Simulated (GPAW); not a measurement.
ScS:

```
Sc S
1.0
     0.00000    2.58300    2.58300
     2.58300    0.00000    2.58300
     2.58300    2.58300    0.00000
Sc S
1 1
Direct
  0.50000 0.50000 0.50000
  0.00000 0.00000 0.00000
```

| Item | Value |
| --- | --- |
| Program | GPAW 26.7.0 |
| Task | single point |
| Functional | PBE |
| Potentials or basis | GPAW PAW data sets (gpaw-data 1.2.1) |
| Cutoff | 600 eV |
| Basis | pw |
| k mesh | 9 × 9 × 9 |
| Occupations | fermi-dirac, width 0.05 eV |
| Spin | no spin polarisation |

On this cell: pressure 2.8 GPa; largest force zero by symmetry; band gap on the k mesh none (metal or under the smearing width).

The same run follows on a disturbed copy (atoms moved at random, drawn with an rms of 0.05 Å):

```
Sc S
1.0
     0.00000    2.58300    2.58300
     2.58300    0.00000    2.58300
     2.58300    2.58300    0.00000
Sc S
1 1
Direct
  0.49778 0.50233 0.51503
  0.99759 0.00678 0.99349
```

**Question.** What changes?

**Answer.** The energy (extrapolated to zero smearing) moves by +9.4 meV/atom; pressure 3.1 GPa; largest force 0.519 eV/Å; band gap on the k mesh none (metal or under the smearing width).

Forces in eV/Å, atoms in the order of the input:
```
Sc  -0.316 -0.404  0.078
S    0.316  0.404 -0.078
```

Stress tensor (GPa, compression positive):
```
 3.15 -0.07  0.02
-0.07  3.39  0.02
 0.02  0.02  2.78
```

Of two timed runs behind this (PBE single point; inputs of 2 atoms), the shorter took 13 s of wall time and the longer 4.3 min, on one thread of Arm Neoverse N1 or Intel Xeon Platinum 8488C (Sapphire Rapids). The hosts were shared with other jobs.
